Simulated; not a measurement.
From the elastic tensor of HfCo at 25 GPa (stress–strain coefficients) to moduli and sound speeds

These are results of DFT PBEsol, scalar-relativistic, plane waves, PAW, not measurements. Settings: 420 eV plane-wave cutoff, Γ-centred 14×14×14 mesh, Fermi-Dirac smearing of 0.15 eV. No spin polarisation.

Symmetry: Pm-3m, No. 221, cubic system. The conventional cell has a = 2.997 Å, b = 2.997 Å, c = 2.997 Å, α = 90.00°, β = 90.00°, γ = 90.00°. Hf (site symmetry m-3m) is surrounded by 8 Co at 2.60 Å. Around Co (site symmetry m-3m) lie 8 Hf at 2.60 Å.

In a metal, frequencies and elastic constants depend on the k mesh and the smearing, soft modes and shear constants most. Spin polarisation was left out, and a magnetic state may lie lower. Spin–orbit coupling is left out, which can shift energies with elements as heavy as these. Other phases may be more stable at this pressure.

Relaxed-ion constants (GPa, on the Cartesian axes of the calculation):
```
336.8 239.5 239.5   0.0   0.0   0.0
239.5 336.8 239.5   0.0   0.0   0.0
239.5 239.5 336.8   0.0   0.0   0.0
  0.0   0.0   0.0  75.7   0.0   0.0
  0.0   0.0   0.0   0.0  75.7   0.0
  0.0   0.0   0.0   0.0   0.0  75.7
```

Density 14.646 g/cm³; 2 atoms in 26.92 Å³.

The values that follow are for a polycrystal of randomly turned grains, by Hill's mean where one number stands.

| Item | Value |
| --- | --- |
| Bulk modulus, Voigt / Reuss / Hill | 271.9 / 271.9 / 271.9 GPa |
| Shear modulus, Voigt / Reuss / Hill | 64.9 / 61.9 / 63.4 GPa |
| Young's modulus | 177 GPa |
| Poisson ratio | 0.392 |
| Pugh ratio B/G | 4.29 |
| Universal anisotropy index | 0.24 |
| Longitudinal and transverse sound speeds | 4934 and 2081 m/s |
| Debye temperature from the mean sound speed | 294 K |

Cost: 1 run of about 2.8 core-minutes, on Arm Neoverse V1 (shared hosts).